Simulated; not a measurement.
VOF3, one structure, two calculations

Cell: a computed structure from the Materials Project (it need not be an observed phase), atoms as given.

Space group Pnc2 (No. 30); a = 4.8556, b = 5.1130, c = 11.7944 Å.

| site | Wyckoff | site symmetry | x | y | z |
| --- | --- | --- | --- | --- | --- |
| V1 | 2a | ..2 | 0.0000 | 0.0000 | 0.0941 |
| V2 | 2b | ..2 | 0.5000 | 0.0000 | 0.9292 |
| O | 4c | 1 | 0.2892 | 0.1710 | 0.0425 |
| F9 | 4c | 1 | 0.3733 | 0.2172 | 0.8249 |
| F10 | 4c | 1 | 0.8557 | 0.2248 | 0.1873 |
| F11 | 4c | 1 | 0.7957 | 0.2324 | 0.9499 |

One atom of each set is listed.

First run. All values are calculated (DFT, PBE, plane waves and PAW, scalar-relativistic, 420 eV cutoff, Γ-centred 5×5×2 k-points, Fermi–Dirac smearing 0.02 eV), not measured.

| site | V_zz (10²¹ V/m²) | η |
| --- | --- | --- |
| V1 | -11.75 | 0.05 |
| V2 | 4.74 | 0.07 |
| O | -2.73 | 0.82 |
| F9 | 6.91 | 0.50 |
| F10 | 7.49 | 0.48 |
| F11 | 7.18 | 0.10 |

Second run. The same atoms and settings, except that the cutoff is 550 eV.

(1) Given the first result, estimate the second.

## Answers

(1) 

```
site    V_zz     η  change of V_zz
  V1  -11.78  0.05           -0.03
  V2    4.74  0.07            0.00
   O   -2.74  0.82           -0.01
  F9    6.95  0.50           +0.04
 F10    7.54  0.48           +0.05
 F11    7.21  0.10           +0.03
```

The largest change of V_zz is on F10, from 7.49 to 7.54. In per cent, |V_zz| changes by 0 on V, 0 on O, 0 to +1 on F (all sites that start above 0.5).

The largest force is 0.9 eV/Å, so the atoms aren't at the calculated equilibrium and relaxing them would move these values.

Time and hardware: of two timed runs behind this (inputs of 20 atoms), the shorter took 65 s of wall time and the longer 97 s, on one thread of Arm Neoverse V2. Launch command: `dft run input.yaml --threads 1 --pin off --max-ram 2560MiB --backend cpu --events-out ev --progress --plain --runs-dir out`. The hosts were shared, and the program was a development build.
